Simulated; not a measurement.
Runs of the program on CsH. Symmetry: Pm-3m, No. 221, cubic system. The conventional cell has a = 3.818 Å, b = 3.818 Å, c = 3.818 Å, α = 90.00°, β = 90.00°, γ = 90.00°. Around Cs (site symmetry m-3m) lie 8 H at 3.31 Å. H (site symmetry m-3m) has 8 Cs at 3.31 Å as nearest neighbours. The cell comes from a database or a generator and needn't be the stable form of this composition.

```csv
task,level,potentials or basis,k mesh,cutoff (eV),smearing,share of exact exchange,screening of exact exchange,basis error allowed,gap on the mesh (eV),pressure (GPa)
band structure,LDA,"all-electron LAPW, scalar-relativistic",7 × 7 × 7,99,fermi-dirac 0.05 eV,-,-,0.001 eV/atom,-,(b)
band structure,PBEsol,"all-electron LAPW, scalar-relativistic",7 × 7 × 7,100,fermi-dirac 0.05 eV,-,-,0.001 eV/atom,-,-0.9
Born charges and dielectric tensor,BLYP+D4,all-electron PAW datasets made for the crystal,7 × 7 × 7,220,fixed,-,-,-,3.24,-
single point,"HSE(alpha, omega)",all-electron PAW datasets made for the crystal,4 × 4 × 4,340,fermi-dirac 0.05 eV,0.25,0.6 1/A,-,2.99,-
single point,"HSE(alpha, omega)",all-electron PAW datasets made for the crystal,4 × 4 × 4,340,fermi-dirac 0.05 eV,0.25,0.3 1/A,-,(a),-
```

Alike in all rows: no spin polarisation; cell as given.

Task: Estimate the missing entries.

Result: (a) 3.40; (b) -1.9.

Caveats: spin-orbit coupling is left out, which moves the levels of the heavy elements (some runs); the program warned that the printed levels may be off, so bands, gaps and densities of states are rough (some runs); an odd mesh through Γ misses points on the zone boundary, where band edges often lie (some runs).

A k mesh can miss the band edges, and the runs leave out spin-orbit coupling on Cs.

Not every run made on this cell is shown here.

Timing: 5 timed runs behind this (inputs of 2 atoms) took 5.3 to 70 s of wall time each (median 18 s), on one thread of Arm Neoverse V1 or Arm Neoverse V2. Of these: PBEsol band structure, 5.3 s; LDA band structure, 5.8 s; HSE(alpha single point (2 runs), 65 to 70 s each. Launch command: `dft run input.yaml --threads 1 --pin off --max-ram 3072MiB --backend cpu --events-out ev --progress --plain --runs-dir out`. Each time covers all that its run computed. The hosts were shared with other jobs. The program was a development build.
